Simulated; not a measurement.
## Co3Mo under changes of volume

One of the cells (11.305 Å³/atom); the others are scaled copies at fixed shape and fractional positions:

```
Mo Co
1.0
     3.56267    0.00000    0.00000
     0.00000    3.56267    0.00000
     0.00000    0.00000    3.56267
Mo Co
1 3
Direct
  0.00000 0.00000 0.00000
  0.00000 0.50000 0.50000
  0.50000 0.00000 0.50000
  0.50000 0.50000 0.00000
```

The cell comes from a database or a generator and needn't be the stable form of this composition.

- Program: an electronic-structure code
- Functional: r2SCAN
- Potentials or basis: built-in PAW
- Cutoff: 500 eV (not typed: the program's choice for these potentials)
- k mesh: 8 × 8 × 8
- Occupations: fermi-dirac, width 0.05 eV
- Spin: collinear spin, ferromagnetic start
- Starting moments: [1.0, 2.0, 2.0, 2.0] μB

```csv
volume (Å³/atom),energy over the lowest point (meV/atom),pressure (GPa),moment (μB per cell)
10.627,?,?,?
10.853,15.70,11.9,1.08
11.079,3.60,5.5,1.13
11.305,0.00,-0.2,1.18
11.531,3.98,-5.2,1.24
11.757,14.72,-9.8,1.29
11.983,31.52,-13.9,1.33
```

**Question.** What does the run at 10.627 Å³/atom give?

**Answer.** Energy over the lowest point 37.39 meV/atom; pressure 19.1 GPa; moment 1.04 μB per cell.

Worked out: A Birch-Murnaghan fit of order 3 (a polynomial in V^(-2/3)) to the other rows has its minimum at 11.30 Å³/atom with B0 = V·E''(V) = 270 GPa and B' = 4.7. It gives 37.31 meV/atom at 10.627 Å³/atom, against the run's 37.39, and -dE/dV = 19.0 GPa, against 19.1. A straight line through the other rows of the moment, of slope 0.226 μB per Å³/atom, extrapolates to 1.03 μB, against the run's 1.04.

Energies are extrapolated to zero smearing.

Caveats: the magnetic or orbital state may not be the lowest; the PAW data sets come from PBE, with cores solved anew for the run's functional, which leaves a small shift of forces and pressure; the starting moments weren't kept.

Timing: 7 timed runs behind this (r2SCAN single point; inputs of 4 atoms) needed 29 to 43 s of wall time each (median 36 s), on 2 threads of Arm Neoverse V1. Launch command: `dft run input.yaml --threads 2 --pin off --max-ram 5632MiB --backend cpu --events-out ev --progress --plain --runs-dir out`. The hosts were shared, so the times are rough. The program was a development build.
